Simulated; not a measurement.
Space group Cmmm (No. 65). a = 3.933 Å, b = 12.149 Å, c = 4.008 Å, α = 90.00°, β = 90.00°, γ = 90.00°
```csv
atom,site,symmetry,x,y,z
Ti,4i,m2m,0.5000,0.8440,0.0000
Al,2a,mmm,0.0000,0.0000,0.0000
Al,4j,m2m,0.5000,0.6729,0.5000
Al,2c,mmm,0.5000,0.0000,0.5000
```

Equation of state of this TiAl2 structure (not necessarily the ground state), with shape and atoms relaxed at each volume where symmetry leaves them free. It has no gap at any of these volumes. Method: DFT PBE, scalar-relativistic, plane waves, PAW.

Settings: cutoff 420 eV, Γ-centred mesh 10×10×10 on the computed 6-atom cell, Gaussian smearing of 0.10 eV; no spin polarisation.

```tsv
V (Å³/atom)	E − E(largest V) (meV/atom)	P (GPa)
14.045	50.55	17.93
14.524	5.48	12.38
15.002	-24.21	7.62
15.481	-40.70	3.53
15.960	-45.85	0.01
16.439	-41.25	-3.00
16.917	-28.28	-5.60
17.556	0.00	-8.49
```

**Question.** Fit a third-order Birch–Murnaghan equation to E(V).

**Answer.** V0 = 15.96 Å³/atom, B0 = 108 GPa, B0' = 4.0.

Cost: 8 of the runs behind this (inputs of 6 atoms) took 71 s to 4.3 min of wall time each (median 1.7 min), on one thread of Intel Xeon Platinum 8259CL (Skylake/Cascade Lake) or Intel Xeon at 2.5 GHz (Skylake/Cascade Lake). The hosts were shared, and the program was a development build.
